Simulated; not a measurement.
**Ba-137 nuclear quadrupole resonance in BaPbO3**

Cell: an entry of the Crystallography Open Database (COD) whose atoms were relaxed with PBE, the cell held.

Space group Imma (No. 74); a = 6.0070, b = 8.4760, c = 6.0630 Å.

| site | Wyckoff | site symmetry | x | y | z |
| --- | --- | --- | --- | --- | --- |
| Ba | 4e | mm2 | 0.5000 | 0.7500 | 0.4938 |
| Pb | 4b | 2/m.. | 0.0000 | 0.0000 | 0.5000 |
| O5 | 8g | .2. | 0.2500 | 0.9574 | 0.2500 |
| O9 | 4e | mm2 | 0.0000 | 0.2500 | 0.4253 |

One atom of each set is listed; the run and its k-mesh use a cell of 10 atoms with edges of 6.01, 6.01, 6.01 Å.

Computed with an electronic-structure code: DFT, PBE, plane waves and PAW, scalar-relativistic, 420 eV cutoff, Γ-centred 7×7×7 k-points, Fermi–Dirac smearing 0.02 eV.

Ba-137: I = 3/2, Q = 236.0 mb (year-2017 value). Static lattice, zero field.

(1) Predict the zero-field Ba-137 lines of each site.

(2) And for Ba-135 (I = 3/2, Q = 153.0 mb) on Ba?

## Answers

(1) For I = 3/2 there is one line, ν = (|C_Q|/2)(1 + η²/3)^½.

```tsv
site	atoms	V_zz (10²¹ V/m²)	C_Q (MHz)	η	line frequencies (MHz)
Ba	2	-6.86	-39.1	0.65	20.9
```

(2) C_Q scales with Q to -25.4 MHz, with lines at 13.5 MHz.

At Ba V_zz points along its shortest bond, to O (within 1°).

At this cell the PBE pressure is 7 GPa, so with PBE the cell would grow if it were relaxed. Without spin–orbit coupling (the program notes it for Ba) the gradients can shift by some per cent, and by up to a factor of two, as the program warns. With a gap of 0.3 eV on this mesh, the gradients can still move by some per cent as the k-mesh gets denser.

Timing: the run behind this (10 atoms in its input) took 29 s of wall time on 4 threads of Intel Xeon 6975P-C (Granite Rapids), with a peak memory of 0.89 GiB. The command was `dft run input.yaml --threads 4 --pin off --max-ram 8192MiB --backend cpu --events-out ev --progress --plain --runs-dir out`. The host was shared, so the time is rough. The program was a development build.
